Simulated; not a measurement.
# C (C2/m): notebook

One crystal, C, is run at these levels: PBE; tasks: single point, relaxation of cell and atoms.

All numbers are computed with an electronic-structure code; they aren't measurements. Logs are shortened: lines on timing, memory, paths and dates and some standing lists are left out, and cuts for length are marked.

## (1) The structure

It takes space group C2/m (No. 12, monoclinic). The conventional cell has a = 4.255 Å, b = 2.457 Å, c = 3.765 Å, α = 90.00°, β = 111.49°, γ = 90.00°. C (site symmetry m) is surrounded by 3 C at 1.42 Å.

This is a stacking variant of graphite.

## (2) Single point, PBE (strained by -1 %)

Contents of input.yaml:

```yaml
crystal:
  lattice:
    - [2.1060471041, -1.2159996156, 0.0]
    - [2.1060471041, 1.2159996156, 0.0]
    - [-1.3652789346, 0.0, 3.5028300786]
  atoms:
    - { symbol: C, position: [0.16664447, 0.16664447, 0.99990696] }
    - { symbol: C, position: [0.83335553, 0.83335553, 9.304e-05] }
hamiltonian:
  xc: pbe
  pseudopotentials: { kind: paw }
kpoints:
  mp_grid: { grid: [13, 13, 8] }
scf:
  occupations: { method: fermi_dirac, width: 0.05 }
output:
  forces: true
  stress: true
  eigenvalues: true
```

Potentials or basis: built-in PAW.

On the command line:

```sh
dft run input.yaml --threads 2 --pin off --max-ram 5632MiB --backend cpu --events-out ev --progress --plain --runs-dir out
```

Standard output:

```text
Warning: RAYON_NUM_THREADS=2 ignored (pool sized by the plan → 2); use --threads N
Engine: dft, aarch64-unknown-linux-gnu
Pseudopotentials: kind: paw
Pseudopotential: C, paw, valence charge 4, recommended cutoff 420 eV (normal), C.paw
Functional definition: PBE
  parameter kappa = 0.804
  parameter beta = 0.06672455060314922
  exchange = pbe_x(kappa = kappa, mu = beta*pi^2/3)
  correlation = pbe_c(beta = beta)
Crystal: 2 atoms, lattice volume = 17.941 Å³
Basis set: ecut = 420 eV, 355 PW (Γ), exchange–correlation on 36×36×54 points (8 copies of the dense FFT grid, shifted against one another)
Bands: 8, of which v1, the nominal top of the filled ones, is band 4 counted from 1 (3 counted from 0)
Symmetry: 4 space group operations
Space group: C2/m (ITA 12), of the structure as read, at distance tolerance 2.6e-5 Å
k-points: 371 of 1352
Non-local potential: C, projectors of the file, l = 0: 2, l = 1: 2, l = 2: 1
PAW form: soft (Blöchl's): semilocal exchange-correlation on the pseudo side does not see the compensation charge
PAW one-centre angular grid: C, 110 points (default); XC on 64 Gauss nodes
Initial density: superposition of atomic densities (neutral atoms: chi_scale 0, normalization atom), corrected by the library's trained network
Initial wavefunctions: pseudopotential atomic-orbital guess
Functional: x = pbe(κ = 0.804, μ = 0.2195149727645171), c = pbe(β = 0.06672455060314922)
SCF iter   1: F=—  HF=-501.844834 eV  |F-HF|=—  |Δ(HF+E_count)|=         —  Δρ=2.36e-3  dr2=1.18e-3  ethr=1.77e-3  ⟨swp⟩=4.2  Hψ=19412  notcnv=0
preconditioner: auto → none  [insulator: Δε(μ)=0.980 eV  Ē_g=18.688 eV  σ=0.050 eV  W_gap=1.00  n_scr=2 (ndim 8)  ℏωp=24.8 eV  f_vac=0.027  D(μ)=0.00/eV (n_scr^D=0)  ε∞_Penn≈2.8]
SCF iter   2: F=—  HF=-501.845163 eV  |F-HF|=—  |Δ(HF+E_count)|=   3.29e-4  Δρ=9.82e-4  dr2=1.31e-4  ethr=1.47e-5  ⟨swp⟩=2.3  Hψ=7135  notcnv=0
SCF iter   3: F=—  HF=-501.845272 eV  |F-HF|=—  |Δ(HF+E_count)|=   1.09e-4  Δρ=2.31e-4  dr2=2.61e-6  ethr=1.63e-6  ⟨swp⟩=2.2  Hψ=4372  notcnv=0
SCF iter   4: F=—  HF=-501.845273 eV  |F-HF|=—  |Δ(HF+E_count)|=   1.60e-6  Δρ=4.44e-5  dr2=2.38e-7  ethr=3.26e-8  ⟨swp⟩=2.1  Hψ=4369  notcnv=0
iter 5 did not close the SCF: its close was put off for the readings that it lacked (scf_convergence_deferred on its scf_iter line)
SCF iter   5: F=-501.845274 eV  HF=-501.845274 eV  |F-HF|=8.94e-10  |Δ(HF+E_count)|=   1.85e-7  Δρ=6.39e-6  dr2=3.07e-9  ethr=2.97e-9  ⟨swp⟩=2.4  Hψ=4395  notcnv=0
SCF iter   6: F=-501.845274 eV  HF=-501.845274 eV  |F-HF|=2.69e-11  |Δ(HF+E_count)|=   1.34e-9  Δρ=7.06e-7  dr2=5.47e-11  ethr=3.83e-11  ⟨swp⟩=1.8  Hψ=9545  notcnv=0
SCF 1 converged in 6 iterations: F = -501.845274 eV  dr2 = 5.47e-11
SCF converged after 6 iterations
Free energy (F): -501.845274 eV
Harris-Foulkes:  -501.845274 eV  (|F-HF|=2.69e-11)
Internal energy: -501.845273 eV  (E = F + TS)
E sigma→0 (E₀):  -501.845273 eV
Entropy (-TS):   -0.000001 eV (-0.000 meV/atom)
Fermi energy:    6.876642 eV
--- Per-component energies (eV) ---
  E_band       = -19.775289
  E_kinetic    = 184.254772
  E_local      = -335.274516  (includes V_loc(G=0)·N_el)
  E_nonlocal   = 55.221585
  E_hartree    = 104.816535
  E_xc         = -96.654079
  E_vxc        = -119.707686  (∫ρ·V_xc dr)
  E_paw        = -198.930017  (= ΣΔE_a)
  E_vpaw       = -13.902417  (= ΣTr[D̂ρ^β])
  E_aug_tail   = 0.000017  (compensation charges beyond the density's cutoff)
  E_ewald      = -215.279570
  E_smearing   = -0.000001  (= −TS)
  E_closure    = 0.000000  (closes the sum)
  Σ components = -501.845274   (vs F -501.845274, Δ=0.00e0)
--- Forces (eV/Å), atoms counted from 1 ---
  atom   1  C     -0.00247027     0.00000000     0.00431262
  atom   2  C      0.00247027     0.00000000    -0.00431262
  max |Σ_I F_I| component: 0.00e0 eV/Å
--- Stress (GPa, compression-positive) ---
       17.528455       0.000000      -0.028557
        0.000000      17.458874       0.000000
       -0.028557       0.000000       2.199429
  P = ⅓ Tr σ = 12.3956 GPa (123.956 kbar)
--- Band table (eV; the first three rows and the last of 371) ---
  k-point 0: bands = ["-13.1259", "-0.2552", "3.8160", "3.8193", "10.6216", "15.4586", "15.4615", "18.6857"]
  k-point 1: bands = ["-13.0965", "-0.5191", "3.8146", "3.8178", "11.2631", "15.4560", "15.4570", "18.7044"]
  k-point 2: bands = ["-13.0240", "-1.0939", "3.8118", "3.8142", "12.9317", "15.4442", "15.4455", "18.7558"]
  k-point 370: bands = ["-7.5306", "-6.6092", "-0.1486", "4.7582", "8.7088", "15.3990", "18.5498", "19.2847"]
```

It took 1.8 s on 2 threads of Arm Neoverse V1, shared host; peak memory 0.32 GiB.

What came out:

| Quantity | Value |
| --- | --- |
| Free energy | -501.8453 eV |
| Pressure | 12.4 GPa |
| Largest force | 0.005 eV/Å |
| Band gap on the k mesh | 0.98 eV, indirect (least direct gap 0.99 eV) |

Forces in eV/Å, atoms in the order of the input:
```
C   -0.002  0.000  0.004
C    0.002  0.000 -0.004
```

Caveat: odd divisions of the mesh miss points on the zone boundary, where band edges often lie, so the gap on the mesh can be too wide; the pressure holds a Pulay correction of +0.5 GPa for the finite cutoff; this functional lacks dispersion, which binds the layers, so the pressure and a relaxed spacing across them are unreliable.

## (3) Single point, PBE

input.yaml: that of step 2 with these lines changed.

```diff
@@ -2,5 +2,5 @@
   lattice:
-    - [2.1060471041, -1.2159996156, 0.0]
-    - [2.1060471041, 1.2159996156, 0.0]
-    - [-1.3652789346, 0.0, 3.5028300786]
+    - [2.1273203072, -1.22828244, 0.0]
+    - [2.1273203072, 1.22828244, 0.0]
+    - [-1.3790696309, 0.0, 3.5028300786]
   atoms:
@@ -19 +19,5 @@
   eigenvalues: true
+  write_density: true
+  write_potential: true
+  elf: true
+  volumetric_format: npy
```

Potentials or basis: built-in PAW.

On the command line:

```sh
dft run input.yaml --threads 2 --pin off --max-ram 5632MiB --backend cpu --events-out ev --progress --plain --runs-dir out
```

Standard output:

```text
Warning: RAYON_NUM_THREADS=2 ignored (pool sized by the plan → 2); use --threads N
Engine: dft, aarch64-unknown-linux-gnu
Pseudopotentials: kind: paw
Pseudopotential: C, paw, valence charge 4, recommended cutoff 420 eV (normal), C.paw
Functional definition: PBE
  parameter kappa = 0.804
  parameter beta = 0.06672455060314922
  exchange = pbe_x(kappa = kappa, mu = beta*pi^2/3)
  correlation = pbe_c(beta = beta)
Crystal: 2 atoms, lattice volume = 18.305 Å³
Basis set: ecut = 420 eV, 359 PW (Γ), exchange–correlation on 36×36×54 points (8 copies of the dense FFT grid, shifted against one another)
Bands: 8, of which v1, the nominal top of the filled ones, is band 4 counted from 1 (3 counted from 0)
Symmetry: 4 space group operations
Space group: C2/m (ITA 12), of the structure as read, at distance tolerance 2.6e-5 Å
k-points: 371 of 1352
Non-local potential: C, projectors of the file, l = 0: 2, l = 1: 2, l = 2: 1
PAW form: soft (Blöchl's): semilocal exchange-correlation on the pseudo side does not see the compensation charge
PAW one-centre angular grid: C, 110 points (default); XC on 64 Gauss nodes
Initial density: superposition of atomic densities (neutral atoms: chi_scale 0, normalization atom), corrected by the library's trained network
Initial wavefunctions: pseudopotential atomic-orbital guess
Functional: x = pbe(κ = 0.804, μ = 0.2195149727645171), c = pbe(β = 0.06672455060314922)
SCF iter   1: F=—  HF=-501.869900 eV  |F-HF|=—  |Δ(HF+E_count)|=         —  Δρ=2.59e-3  dr2=1.38e-3  ethr=1.77e-3  ⟨swp⟩=4.2  Hψ=19426  notcnv=0
preconditioner: auto → none  [insulator: Δε(μ)=0.933 eV  Ē_g=18.407 eV  σ=0.050 eV  W_gap=1.00  n_scr=2 (ndim 8)  ℏωp=24.5 eV  f_vac=0.025  D(μ)=0.00/eV (n_scr^D=0)  ε∞_Penn≈2.8]
SCF iter   2: F=—  HF=-501.870072 eV  |F-HF|=—  |Δ(HF+E_count)|=   1.72e-4  Δρ=1.11e-3  dr2=1.52e-4  ethr=1.72e-5  ⟨swp⟩=2.0  Hψ=6951  notcnv=0
SCF iter   3: F=—  HF=-501.870161 eV  |F-HF|=—  |Δ(HF+E_count)|=   8.93e-5  Δρ=2.40e-4  dr2=2.69e-6  ethr=1.90e-6  ⟨swp⟩=2.3  Hψ=4405  notcnv=0
SCF iter   4: F=—  HF=-501.870162 eV  |F-HF|=—  |Δ(HF+E_count)|=   8.73e-7  Δρ=5.00e-5  dr2=2.27e-7  ethr=3.37e-8  ⟨swp⟩=2.1  Hψ=4382  notcnv=0
iter 5 did not close the SCF: its close was put off for the readings that it lacked (scf_convergence_deferred on its scf_iter line)
SCF iter   5: F=-501.870163 eV  HF=-501.870163 eV  |F-HF|=1.84e-9  |Δ(HF+E_count)|=   2.83e-7  Δρ=4.57e-6  dr2=1.43e-9  ethr=2.84e-9  ⟨swp⟩=2.2  Hψ=4333  notcnv=0
SCF iter   6: F=-501.870163 eV  HF=-501.870163 eV  |F-HF|=8.30e-12  |Δ(HF+E_count)|=   2.01e-9  Δρ=4.83e-7  dr2=2.65e-11  ethr=1.79e-11  ⟨swp⟩=5.2  Hψ=14378  notcnv=0
SCF 1 converged in 6 iterations: F = -501.870163 eV  dr2 = 2.65e-11
SCF converged after 6 iterations
Free energy (F): -501.870163 eV
Harris-Foulkes:  -501.870163 eV  (|F-HF|=8.30e-12)
Internal energy: -501.870161 eV  (E = F + TS)
E sigma→0 (E₀):  -501.870162 eV
Entropy (-TS):   -0.000001 eV (-0.001 meV/atom)
Fermi energy:    6.653084 eV
--- Per-component energies (eV) ---
  E_band       = -20.645308
  E_kinetic    = 182.438202
  E_local      = -330.423158  (includes V_loc(G=0)·N_el)
  E_nonlocal   = 54.759167
  E_hartree    = 102.673176
  E_xc         = -96.172951
  E_vxc        = -119.083194  (∫ρ·V_xc dr)
  E_paw        = -198.749924  (= ΣΔE_a)
  E_vpaw       = -13.682616  (= ΣTr[D̂ρ^β])
  E_aug_tail   = 0.000016  (compensation charges beyond the density's cutoff)
  E_ewald      = -216.394690
  E_smearing   = -0.000001  (= −TS)
  E_closure    = 0.000000  (closes the sum)
  Σ components = -501.870163   (vs F -501.870163, Δ=0.00e0)
--- Forces (eV/Å), atoms counted from 1 ---
  atom   1  C     -0.00236875     0.00000000     0.00365602
  atom   2  C      0.00236875    -0.00000000    -0.00365602
  max |Σ_I F_I| component: 4.34e-19 eV/Å
--- Stress (GPa, compression-positive) ---
        4.651763      -0.000000      -0.028265
       -0.000000       4.581097       0.000000
       -0.028265       0.000000       2.212624
  P = ⅓ Tr σ = 3.8152 GPa (38.152 kbar)
--- Band table (eV; the first three rows and the last of 371) ---
  k-point 0: bands = ["-13.1074", "-0.2612", "3.5787", "3.5822", "10.5139", "15.0334", "15.0355", "18.0871"]
  k-point 1: bands = ["-13.0776", "-0.5292", "3.5772", "3.5804", "11.1575", "15.0295", "15.0304", "18.1056"]
  k-point 2: bands = ["-13.0039", "-1.1111", "3.5743", "3.5763", "12.8279", "15.0175", "15.0192", "18.1577"]
  k-point 370: bands = ["-7.6526", "-6.6419", "-0.2814", "4.5948", "8.4647", "14.8658", "18.2375", "19.0063"]
```

rho_z.tsv:

```text
# z_ang	rho[e/angstrom^3]
# format = dft-planar-average/11
# lattice	2.127320307	-1.228282440	0.000000000
# lattice	2.127320307	1.228282440	0.000000000
# lattice	-1.379069631	0.000000000	3.502830079
# sites	2
# site	6	-0.669928992	0.000000000	3.502504175
# site	6	3.545499976	0.000000000	0.000325903
0.000000	1.293400e0
0.139427	1.237452e0
0.278854	1.086591e0
0.418281	8.809767e-1
0.557707	6.643630e-1
0.697134	4.712598e-1
[... 19 lines left out ...]
3.485672	1.086591e0
3.625099	1.237452e0
```

Wall time 2.4 s (2 threads of Arm Neoverse V1, shared host); peak memory 0.32 GiB.

Results:

- Free energy: -501.8702 eV
- Pressure: 3.8 GPa
- Largest force: 0.004 eV/Å
- Band gap on the k mesh: 0.93 eV, indirect (least direct gap 0.94 eV)

Forces in eV/Å, atoms in the order of the input:
```
C   -0.002  0.000  0.004
C    0.002  0.000 -0.004
```

Levels at points of the mesh, in eV from the valence-band top:
```tsv
k point	band 1	band 2	band 3	band 4	band 5	band 6	band 7	band 8
(0.00, 0.00, 0.00)	-19.31	-6.47	-2.63	-2.62	4.31	8.83	8.83	11.88
(0.00, 0.00, -0.50)	-19.10	-8.03	-2.63	-2.63	8.80	8.80	9.93	12.03
```

Caveat: odd divisions of the mesh miss points on the zone boundary, where band edges often lie, so the gap on the mesh can be too wide; the pressure holds a Pulay correction of +0.5 GPa for the finite cutoff; this functional lacks dispersion, which binds the layers, so the pressure and a relaxed spacing across them are unreliable. A k mesh can miss the band edges.

## (4) Relaxation of cell and atoms, PBE

input.yaml: that of step 3 with these lines changed.

```diff
@@ -23 +23,5 @@
   volumetric_format: npy
+relax:
+  f_tol: 0.01
+  max_steps: 40
+  cell: { stress_tol: 0.05 }
```

On the command line:

```sh
dft run input.yaml --threads 2 --pin off --max-ram 5632MiB --backend cpu --events-out ev --progress --plain --runs-dir out
```

Run time: 57 s. Hardware: 2 threads of Arm Neoverse V1, shared host; peak memory 0.36 GiB.

Results (log left out):

* Free energy: -501.8900 eV
* Relaxed volume: 11.27 Å³/atom
* Relaxed cell: a = 2.466 Å, b = 2.466 Å, c = 4.505 Å, α = 105.80°, β = 105.80°, γ = 60.00°
* Space group after relaxing (to 0.05 Å): R-3m (No. 166)
* Energy gained by relaxing: 9.9 meV/atom
* Ionic steps: 22
* Pressure after relaxing: 0.0 GPa
* Band gap on the k mesh: 1.37 eV, direct

The path:
| step | energy change (eV) | largest force (eV/Å) | volume (Å³) |
| --- | --- | --- | --- |
| 1 | 0.0000 | 0.0044 | 18.31 |
| 2 | -0.0055 | 0.0016 | 19.07 |
| 3 | -0.0052 | 0.0007 | 19.59 |
| 4 | -0.0051 | 0.0002 | 19.62 |
| 5 | -0.0132 | 0.0010 | 19.62 |
| 6 | -0.0136 | 0.0003 | 20.10 |
| 7 | -0.0123 | 0.0002 | 20.60 |
| 8 | -0.0174 | 0.0004 | 20.60 |
| 9 | -0.0167 | 0.0001 | 21.06 |
| 10 | -0.0158 | 0.0001 | 21.30 |
| 11 | -0.0188 | 0.0003 | 21.30 |
| 12 | -0.0180 | 0.0000 | 21.66 |
| 13 | -0.0176 | 0.0000 | 21.77 |
| 14 | -0.0194 | 0.0001 | 21.77 |
| 15 | -0.0189 | 0.0000 | 22.00 |
| 16 | -0.0185 | 0.0000 | 22.12 |
| 17 | -0.0197 | 0.0000 | 22.12 |
| 18 | -0.0191 | 0.0000 | 22.34 |
| 19 | -0.0190 | 0.0000 | 22.37 |
| 20 | -0.0198 | 0.0000 | 22.37 |
| 21 | -0.0193 | 0.0000 | 22.53 |
| 22 | -0.0199 | 0.0000 | 22.53 |

Final structure:
```
C
1.0
     2.13598   -1.23322   -0.00868
     2.13598    1.23322   -0.00868
    -1.39897    0.00000    4.28271
C
2
Direct
  0.16667 0.16667 0.00000
  0.83333 0.83333 0.00000
```

Levels at points of the mesh, in eV from the valence-band top:
| k point | band 1 | band 2 | band 3 | band 4 | band 5 | band 6 | band 7 | band 8 |
| --- | --- | --- | --- | --- | --- | --- | --- | --- |
| (0.00, 0.00, 0.00) | -18.86 | -6.70 | -2.37 | -2.37 | 3.75 | 9.00 | 9.00 | 12.06 |
| (0.00, 0.00, -0.50) | -18.83 | -7.17 | -2.37 | -2.37 | 7.02 | 8.99 | 8.99 | 11.03 |

Caveat: the volume moved by over 15 %; odd divisions of the mesh miss points on the zone boundary, where band edges often lie, so the gap on the mesh can be too wide; the plane-wave basis is chosen anew once the cell has moved, so the energies of steps on either side of that aren't comparable; the pressure holds a Pulay correction of +0.4 GPa for the finite cutoff; this functional lacks dispersion, which binds the layers, so the pressure and a relaxed spacing across them are unreliable, and here the layers came unbound.

## (5) Single point, PBE (strained by +1 %)

Contents of input.yaml:

```yaml
crystal:
  lattice:
    - [2.1485935103, -1.2405652644, 0.0]
    - [2.1485935103, 1.2405652644, 0.0]
    - [-1.3928603272, 0.0, 3.5028300786]
  atoms:
    - { symbol: C, position: [0.16664447, 0.16664447, 0.99990696] }
    - { symbol: C, position: [0.83335553, 0.83335553, 9.304e-05] }
hamiltonian:
  xc: pbe
  pseudopotentials: { kind: paw }
kpoints:
  mp_grid: { grid: [13, 13, 8] }
scf:
  occupations: { method: fermi_dirac, width: 0.05 }
output:
  forces: true
  stress: true
  eigenvalues: true
```

On the command line:

```sh
dft run input.yaml --threads 2 --pin off --max-ram 5632MiB --backend cpu --events-out ev --progress --plain --runs-dir out
```

Run time: 1.8 s. Hardware: 2 threads of Arm Neoverse V1, shared host; peak memory 0.32 GiB.

Results (log left out):

```yaml
Free_energy: -501.8671 eV
Pressure: -4.0 GPa
Largest_force: 0.004 eV/Å
Band_gap_on_the_k_mesh: 0.88 eV, indirect (least direct gap 0.89 eV)
```

Forces in eV/Å, atoms in the order of the input:
```
C   -0.002  0.000  0.003
C    0.002  0.000 -0.003
```

Stress tensor (GPa, compression positive):
```
-7.04  0.00 -0.03
 0.00 -7.11  0.00
-0.03  0.00  2.22
```

Levels at points of the mesh, in eV from the valence-band top:
| k point | band 1 | band 2 | band 3 | band 4 | band 5 | band 6 | band 7 | band 8 |
| --- | --- | --- | --- | --- | --- | --- | --- | --- |
| (0.00, 0.00, 0.00) | -19.10 | -6.28 | -2.66 | -2.66 | 4.40 | 8.61 | 8.61 | 11.50 |
| (0.00, 0.00, -0.50) | -18.88 | -7.86 | -2.67 | -2.67 | 8.57 | 8.58 | 10.01 | 11.65 |

Caveat: odd divisions of the mesh miss points on the zone boundary, where band edges often lie, so the gap on the mesh can be too wide; the pressure holds a Pulay correction of +0.5 GPa for the finite cutoff; this functional lacks dispersion, which binds the layers, so the pressure and a relaxed spacing across them are unreliable. A k mesh can miss the band edges.

## (6) The runs side by side

```tsv
task	cell	gap on the mesh (eV)	pressure (GPa)
single point	strained by -1 %	0.98	12.4
single point	as given	0.93	3.8
relaxation of cell and atoms	relaxed	1.37	0.0
single point	strained by +1 %	0.88	-4.0
```

Alike in all rows: level PBE; potentials or basis built-in PAW; no spin polarisation; k mesh 13 × 13 × 8; cutoff (eV) 420; smearing fermi-dirac 0.05 eV.

Caveats: odd divisions of the mesh miss points on the zone boundary, where band edges often lie, so the gap on the mesh can be too wide; this functional lacks dispersion, which binds the layers, so the pressure and a relaxed spacing across them are unreliable (some runs); the volume moved by over 15 % (some runs); the plane-wave basis is chosen anew once the cell has moved, so the energies of steps on either side of that aren't comparable (some runs); this functional lacks dispersion, which binds the layers, so the pressure and a relaxed spacing across them are unreliable, and here the layers came unbound (some runs).

Absolute energies hang on the potentials; compare differences alone.
